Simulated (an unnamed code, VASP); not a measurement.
# Cross-check of Si62Sb (Sb-vacancy pair (E centre) in Si) between VASP and the unnamed code, part 3 of 3

Aim: how closely do two programs agree when they are given the same cell, functional and k mesh? Of the first pair: The structure shown is the start of the unnamed-code relaxation below; VASP solves that cell, so the two are compared at the walk's first step.

VASP 6.6.1 and the unnamed code.

So far. Step 6 (VASP: single point, PBE, start cell, pair 2): The run ends at a pressure of 1.91 GPa, with forces up to 5.9 eV/Å.

**9. VASP: single point, PBE, relaxed atoms in a fixed cell, pair 3**

Level of this step: PBE, spin-polarised from a ferromagnetic start; plane waves and PAW (Si, Sb) (VASP).

The same cell, functional, mesh and smearing now go to VASP, with its own data sets.

INCAR reads:

```
SYSTEM = Si62Sb
PREC = Accurate
ENCUT = 400
EDIFF = 1E-06
NELM = 200
ISMEAR = -1
SIGMA = 0.01
LREAL = Auto
ALGO = Normal
GGA = PE
NBANDS = 176
ISPIN = 2
MAGMOM = 0 -0 0 0.02 -0 0.02 0 0 0 0 0 0.02 0 0 -0 0 0 0 0.01 -0 0 0 0.02 0.01 0.12 0.01 -0 0 0 0.01 0 0 0 -0 0 0.02 0 0 -0 -0.02 0 -0 0 -0 0 0.01 0.1 0.01 0.02 0.01 0 0 -0 0.01 0 0 0 0 0 -0 0 0 -0
LORBIT = 11
LWAVE = .FALSE.
LCHARG = .FALSE.
ISIF = 2
ISYM = 0
NUPDOWN = 1
LASPH = .TRUE.
GGA_COMPAT = .FALSE.
NCORE = 2
```

POSCAR reads:

```
Si62Sb
1.0
   10.9395664800      0.0000000000      0.0000000000
    0.0000000000     10.9395664800      0.0000000000
    0.0000000000      0.0000000000     10.9395664800
Si Sb
62 1
Direct
    0.0001293290      0.9984634085      0.2478027218
    0.9997189266      0.2475214958      0.9982309602
    0.2491837687      0.9986093343      0.9988633922
    0.1229910351      0.1227848167      0.3744181764
    0.1222298592      0.3756349785      0.1212306134
    0.3754407747      0.1229485273      0.1221010392
    0.9992996564      0.9981363398      0.7478254043
    0.9986415761      0.2476119387      0.4987263914
    0.2486666588      0.9980101992      0.4974747222
    0.2482185237      0.2487240122      0.7484418230
    0.1244103197      0.1227985012      0.8733631112
    0.1245886882      0.3735696004      0.6222948064
    0.3722735422      0.1279268129      0.6189786067
    0.3744424363      0.3731895255      0.8732408349
    0.9986353970      0.4988971602      0.2478256220
    0.9995040442      0.7482893446      0.9983162677
    0.2490463163      0.4986820527      0.9976910529
    0.2494681695      0.7467859564      0.2485475491
    0.1271704822      0.6195425848      0.3734993344
    0.1249137366      0.8728216122      0.1235350231
    0.3743743347      0.6185382731      0.1272142520
    0.3742938241      0.8729463660      0.3730612828
    0.9991784792      0.4988507480      0.7481929616
    0.0002591177      0.7474516773      0.4981484770
    0.2549086635      0.4900899631      0.4947914406
    0.2502382076      0.7474976119      0.7471005943
    0.1247037920      0.6240776121      0.8724696613
    0.1248861010      0.8728600822      0.6232799488
    0.3721607638      0.6205235620      0.6207920297
    0.3729814025      0.8737724669      0.8732600583
    0.4986692289      0.9979530747      0.2473297210
    0.4997129497      0.2476007128      0.9975709538
    0.7489010398      0.9980096647      0.9980154004
    0.7503086897      0.2482945283      0.2467935459
    0.6212820346      0.1270019955      0.3708171130
    0.6235202192      0.3730353824      0.1237845699
    0.8749304742      0.1225817998      0.1227885831
    0.8744413692      0.3732000178      0.3732506064
    0.4991890676      0.9996434804      0.7462810282
    0.4997166092      0.2559796974      0.4967825109
    0.7477633777      0.9992616426      0.4980944477
    0.7495412147      0.2485971535      0.7484401582
    0.6243189227      0.1235310892      0.8721570447
    0.6249675847      0.3748899142      0.6236851560
    0.8732652661      0.1234631141      0.6232878710
    0.8750247247      0.3728272247      0.8739935454
    0.4972176727      0.4895602195      0.2551031209
    0.4991519128      0.7468405664      0.9994942991
    0.7490969577      0.4987408915      0.9980840651
    0.7483769091      0.7477033348      0.2489501035
    0.6225612110      0.6209105735      0.3716560437
    0.6242422011      0.8727182607      0.1236077605
    0.8734275450      0.6240286460      0.1234117707
    0.8744446855      0.8739275939      0.3718781922
    0.4982888092      0.4986899218      0.7477736274
    0.4981001904      0.7460761233      0.4971298057
    0.7493987367      0.4988066389      0.4975173117
    0.7485830724      0.7487321095      0.7476812534
    0.6236229685      0.6232087903      0.8730106369
    0.6224740699      0.8729665173      0.6214212155
    0.8742463013      0.6235643724      0.6228731341
    0.8740924917      0.8732491644      0.8729534564
    0.2799519595      0.2824695796      0.2793502609
```

KPOINTS reads:

```
Points of the shifted mesh
1
Reciprocal
 0.2500000000  0.2500000000  0.2500000000 1
```

Potentials, in the order of the species: Si and Sb (PBE family, release 64).

Run with:

```
$ mpirun -np 8 vasp_std
```

The log of the run:

```text
[... set-up lines as in an earlier step ...]
 entering main loop
       N       E                     dE             d eps       ncg     rms          rms(c)
DAV:   1     0.547486171536E+03    0.54749E+03   -0.81162E+04   704   0.960E+02
DAV:   2    -0.284968823031E+03   -0.83245E+03   -0.78389E+03   848   0.162E+02
DAV:   3    -0.341459469272E+03   -0.56491E+02   -0.55546E+02   880   0.382E+01
DAV:   4    -0.342752553122E+03   -0.12931E+01   -0.12837E+01   888   0.706E+00
[...]
DAV:  13    -0.337572426887E+03   -0.23719E-03   -0.20149E-04   808   0.286E-02    0.416E-02
DAV:  14    -0.337572494349E+03   -0.67462E-04   -0.96330E-05   808   0.183E-02    0.218E-02
DAV:  15    -0.337572493818E+03    0.53136E-06   -0.74151E-06   880   0.582E-03
   1 F= -.33757249E+03 E0= -.33757245E+03  d E =-.807067E-04  mag=     1.0000
```

OUTCAR, selected parts (step 9):

```text
  FREE ENERGIE OF THE ION-ELECTRON SYSTEM (eV)
  ---------------------------------------------------
  free  energy   TOTEN  =      -337.5724938179 eV

  energy  without entropy=     -337.5724131112  energy(sigma->0) =     -337.57245346

 magnetization (x)
# of ion       s       p       d       tot
------------------------------------------
    1        0.000  -0.000   0.000  -0.000
    2       -0.000  -0.000   0.000  -0.001
    3        0.000  -0.000   0.000  -0.000
    4        0.003   0.014   0.000   0.018
    5       -0.001  -0.003   0.000  -0.003
    6        0.004   0.018   0.000   0.022
    7        0.000   0.001   0.000   0.001
    8       -0.000   0.001   0.000   0.001
    9        0.000   0.001   0.000   0.001
   10       -0.000  -0.000   0.000  -0.000
   11       -0.000   0.001   0.000   0.001
   12        0.001   0.016   0.000   0.017
   13        0.000   0.003   0.000   0.003
[...]
--------------------------------------------------
tot          0.063   0.333   0.005   0.401

[... 1 part as in an earlier step ...]
```

The run ends at a pressure of -0.38 GPa, with forces up to 0.052 eV/Å.

**10. Side by side**

What differs besides the data sets and the points named for the pairs above, as far as they apply: the data sets hold 263 valence electrons in the unnamed code (on its default PAW (the set named soft_2) files) and 253 in VASP; site moments are counted in spheres of each program's own size. Total energies have different zeros and are not compared.

Both answers:

| quantity | unnamed code | VASP | difference |
| --- | --- | --- | --- |
| total moment, fixed by the input (μB) | 1.00 | 1.00 | 0.00 |
| moment on Si25 (μB) | 0.12 | 0.12 | 0.00 |
| moment on Si47 (μB) | 0.10 | 0.10 | 0.00 |

The largest component of a force difference here is 31 meV/Å.

**11. What came out**

```
r.m.s. force difference (single point, PBE, start cell, pair 1)                         : 1.4 % of the r.m.s. force
r.m.s. force difference (single point, PBE, start cell, pair 2)                         : 1.4 % of the r.m.s. force
difference in moment on Si25 (single point, PBE, relaxed atoms in a fixed cell, pair 3) : 0.0020 μB
```

What this shows: The r.m.s. force difference is 1.4 % of the r.m.s. force (single point, PBE, start cell, pair 1), within the 3 % picked in this series as the mark of a large difference. The data sets hold unlike numbers of valence electrons (264 in the unnamed code and 254 in VASP and 263 in the unnamed code and 253 in VASP), so part of the differences may come from the potentials. Pairs 1 and 2 hold one cell, so they aren't independent. 2 further pairs of this series are not shown here. Such differences can come from data sets, numerical settings and the points named under the comparisons, not from the functional's error against experiment.

[Lines on the potential files, build, host, timing and source positions are cut from VASP's logs without a mark.]

[Logs are printed without paths, hosts, clocks, repeated set-up lines and the standing remarks that a program may print on its own settings, such as how far it seeks lower states.]

[Hosts, paths, dates, database ids (printed as entryN), source tags and the programs' standing remarks are cut or masked in the printed files.]

[VASP runs that did not converge can be left out without a line of their own.]
